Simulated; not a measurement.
Runs of the program on MnSe. It takes space group Fm-3m (No. 225, cubic). The conventional cell has a = 5.469 Å, b = 5.469 Å, c = 5.469 Å, α = 90.00°, β = 90.00°, γ = 90.00°. Se (site symmetry m-3m) is surrounded by 6 Mn at 2.73 Å. Around Mn (site symmetry m-3m) lie 6 Se at 2.73 Å. The cell is a database's computed one.

```tsv
task	level	smearing	gap on the mesh (eV)	pressure (GPa)	moment (μB)
single point	PBE	gaussian 0.017 eV	none	-2.5	4.71
band structure	LDA	fermi-dirac 0.05 eV	-	(a)	4.65
single point	PBE	gaussian 0.022 eV	none	-2.6	4.70
single point	PBE	gaussian 0.025 eV	none	-2.6	4.70
single point	PBE	gaussian 0.02 eV	none	-2.5	4.70
single point	PBE	gaussian 0.024 eV	none	-2.6	4.70
```

Alike in all rows: potentials or basis all-electron LAPW, scalar-relativistic; spin collinear, ferromagnetic start; cell as given; k mesh 8 × 8 × 8; cutoff (eV) 232; basis error allowed 0.001 eV/atom.

**Question.** Estimate the missing entries.

**Answer.** (a) -9.2.

Caveats: a cell with one magnetic atom can't hold antiferromagnetic order, which such compounds often take; semilocal functionals often make such compounds metallic where correlation or magnetic order opens a gap, which also shifts bond lengths.

A k mesh can miss the band edges, and the runs leave out spin-orbit coupling on Se.

A gap of «none» marks a metal or a gap under the smearing width.

Wall times with 2 atoms in the input: PBE single point (5 runs), 9.4 to 10 s each; LDA band structure, 15 s. They ran on 2 threads of Arm Neoverse V1. Launch command: `dft run input.yaml --threads 2 --pin off --max-ram 6144MiB --backend cpu --events-out ev --progress --plain --runs-dir out`. The times give a sense of scale, and aren't a controlled comparison. The hosts were shared with other jobs. The program was a development build.
